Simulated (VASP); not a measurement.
Wanted: the native input for a VASP 6.6.1 run.

```
Task                   : single point
Functional             : PBE
Potentials or basis    : VASP PAW PBE potentials, release 64 (Te, In_d)
Cutoff                 : 520 eV
k mesh                 : 8 × 8 × 8
Occupations            : gaussian, width 0.011 eV
Spin                   : no spin polarisation
Further INCAR settings : ALGO = Normal; EDIFF = 1e-07; NBANDS = 16
```

The structure of InTe lies in POSCAR:

```
InTe
1.0
    0.0000000000      3.0800000000      3.0800000000
    3.0800000000      0.0000000000      3.0800000000
    3.0800000000      3.0800000000      0.0000000000
Te In
1 1
Direct
    0.5000000000      0.5000000000      0.5000000000
    0.0000000000      0.0000000000      0.0000000000
```

These files were run (other wordings do the same):

INCAR

```
SYSTEM = InTe
PREC = Accurate
ENCUT = 520
EDIFF = 1E-7
ISMEAR = 0
SIGMA = 0.011
LREAL = .FALSE.
LASPH = .TRUE.
NELM = 60
ALGO = Normal
ISIF = 2
LWAVE = .FALSE.
LCHARG = .FALSE.
GGA = PE
NBANDS = 16
```

KPOINTS

```
regular mesh
0
G
  8 8 8
  0 0 0
```

Potentials or basis: VASP PAW PBE potentials, release 64 (Te, In_d).

The run is started by

```sh
$ cat potpaw_PBE.64/Te/POTCAR potpaw_PBE.64/In_d/POTCAR > POTCAR
$ mpirun -np 1 vasp_std > vasp.out
```

Results of the run:

```
Pressure               : 3.0 GPa
Band gap on the k mesh : none (metal or under the smearing width)
```

Run time: 28 s on 1 thread of AMD EPYC 7R43 64-Core Processor (Zen 3), on a shared host, peak memory 0.15 GiB.
